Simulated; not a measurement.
# HCl: the cost of one run

Method: DFT PBE+D3(BJ), scalar-relativistic, plane waves, PAW.

18 further runs of the same task are left out: 18 set aside as unsound or not needed.

**1. The system as given**

It takes space group Cmc2_1 (No. 36, orthorhombic). The conventional cell has a = 6.098 Å, b = 4.990 Å, c = 5.091 Å, α = 90.00°, β = 90.00°, γ = 90.00°. Around H (site symmetry m) lie 1 Cl at 1.32 Å. Cl (site symmetry m) has 1 H at 1.32 Å as nearest neighbours.

As a file:

```cif
data_structure
_symmetry_space_group_name_H-M 'P 1'
_symmetry_Int_Tables_number 1
_cell_length_a 3.9398
_cell_length_b 3.9398
_cell_length_c 5.0915
_cell_angle_alpha 90.000
_cell_angle_beta 90.000
_cell_angle_gamma 78.592
_cell_volume 77.47
loop_
_atom_site_label
_atom_site_type_symbol
_atom_site_fract_x
_atom_site_fract_y
_atom_site_fract_z
_atom_site_occupancy
H1 H 0.94487 0.05513 0.82025 1
H2 H 0.05513 0.94487 0.32025 1
Cl1 Cl 0.76376 0.23624 0.00975 1
Cl2 Cl 0.23624 0.76376 0.50975 1
```

It is the result of an earlier relaxation at this level (volume 19.37 Å³/atom; gap on the mesh: 5.90 eV).

**2. Plan of the line**

Atoms count from 1 in the order of the input.

The energy is mapped over a free internal coordinate and the cell.

The axes are (1) shift of H1 along [0 1 0], its symmetry partners moved as symmetry demands (measured in the relaxed cell): 7 values from −0.250 Å; (2) volume per atom at fixed shape: 7 values from 16.66 to 22.08 Å³.

Nothing else is relaxed (all other coordinates fixed). Energies count from the relaxed crystal. Points are written as (first, second).

**3. The run at (0.250 Å, 16.66 Å³)**

input.yaml

```yaml
crystal:
  lattice:
    - [2.899477191, -2.3728482557, 0.0]
    - [2.899477191, 2.3728482557, 0.0]
    - [0.0, 0.0, 4.841817746]
  atoms:
    - { symbol: H, position: [0.9949669711, 0.0050330289, 0.8202474225] }
    - { symbol: H, position: [0.0050330289, 0.9949669711, 0.3202474225] }
    - { symbol: Cl, position: [0.7637598361, 0.2362401639, 0.0097525775] }
    - { symbol: Cl, position: [0.2362401639, 0.7637598361, 0.5097525775] }
basis:
  ecutwfc: 520.0
kpoints:
  mp_grid: { grid: [6, 6, 6] }
hamiltonian:
  xc: pbe
  dispersion: d3bj
scf:
  occupations: { method: gaussian, width: 0.05 }
output:
  forces: true
  stress: true
  eigenvalues: true
```

On the command line:

```
dft run input.yaml --threads 1 --pin off --max-ram 2048MiB --backend cpu --events-out ev --progress --plain --runs-dir out
```

Q: Estimate wall time and peak memory on 1 thread of Arm Neoverse V1, shared host.

About 6.2 s, with a peak of 0.35 GiB.
